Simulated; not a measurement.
## TaSi2 on a mismatched substrate

All numbers below come from DFT PBEsol, scalar-relativistic, plane waves, PAW. (420 eV cutoff, 12×12×6 k-mesh, Gaussian smearing of 0.10 eV, no spin polarisation)

Starting point, cell and atoms relaxed:

```
CELL_PARAMETERS angstrom
4.76099 0.00000 0.00000
-2.38050 4.12314 0.00000
0.00000 0.00000 6.55614
ATOMIC_POSITIONS crystal
Ta 0.50000 0.00000 0.00000
Ta 0.50000 0.50000 0.66667
Ta 0.00000 0.50000 0.33333
Si 0.15928 0.31857 0.00000
Si 0.84072 0.15928 0.66667
Si 0.68143 0.84072 0.33333
Si 0.84072 0.68143 0.00000
Si 0.15928 0.84072 0.66667
Si 0.31857 0.15928 0.33333
```

The a-b plane is strained alike in both directions, as on a substrate, while c and the atoms relax within the symmetry that the strain leaves. Stress is positive in compression; energies are free energies at the smearing used, per atom. In a metal the modulus and the response of c depend on the k mesh and the smearing, and in simple metals such as Al they can be off by tens of per cent.

Spin–orbit coupling is left out, which can shift energies with elements as heavy as these.

```csv
strain (%),c (Å),σ in plane (GPa),ΔE (meV/atom)
-4.0,6.6847,20.10,66.30
-2.0,6.6154,9.13,15.74
+0.0,6.5561,-0.01,0.00
+2.0,6.5028,-7.53,13.97
+4.0,6.4609,-13.93,53.37
```

Q: Get the biaxial modulus twice, from the stresses and from the energies of the innermost pair.

A: From stress: M = −Δσ/Δε = (9.13 − (-7.53)) / 0.040 = 416 GPa. Two in-plane directions each store σε/2, so the energy density is Mε²: M = (mean ΔE)/(V ε²) = 14.85 meV / (14.300 Å³ × 0.020²) × 0.16022 GPa Å³/meV = 416 GPa. The two agree.

Q: How well does Mε², with M from the stresses, predict the outermost points?

A: 59.5 meV predicted against 66.3 computed at -4.0 %; 59.5 meV predicted against 53.4 computed at +4.0 %. Compression costs more than stretching, the usual sign of bonds that stiffen as they shorten.

Q: How does c respond, and up to what thickness can a film with 1 % or 2 % misfit stay coherent on a thick substrate?

A: c answers with ε_c = −0.43 ε. In an isotropic solid that ratio is 2ν/(1 − ν), so ν = r/(2 + r) = 0.18. A film of thickness h stores Mε²h per area, 41.6 mJ/m² per nm at 1 %. The Matthews–Blakeslee balance for pure edge misfit dislocations, h = b/(8πf(1 + ν)) × (ln(h/b) + 1), with b taken as the in-plane vector a = 4.76 Å, solved by iteration, gives 5.6 nm at f = 1 % and 1.9 nm at 2 %. This is an isotropic estimate in which the moduli cancel; the real Burgers vector, glide system, anisotropy and slow kinetics can shift it by a factor of a few, mostly upward.

Wall time of the runs with 9 atoms in the input, where recorded: PBEsol single point, 22 s on 2 threads of AMD EPYC 7R43 (Zen 3); PBEsol cell relaxation (4 runs), 31 to 35 s each on 2 threads of AMD EPYC 9R45 (Zen 5). Launch command: `dft run input.yaml --threads 2 --pin off --max-ram 5120MiB --backend cpu --events-out ev --progress --plain --runs-dir out`. Each time covers all that its run computed. The hosts were shared, so the times are rough. The program was a development build.
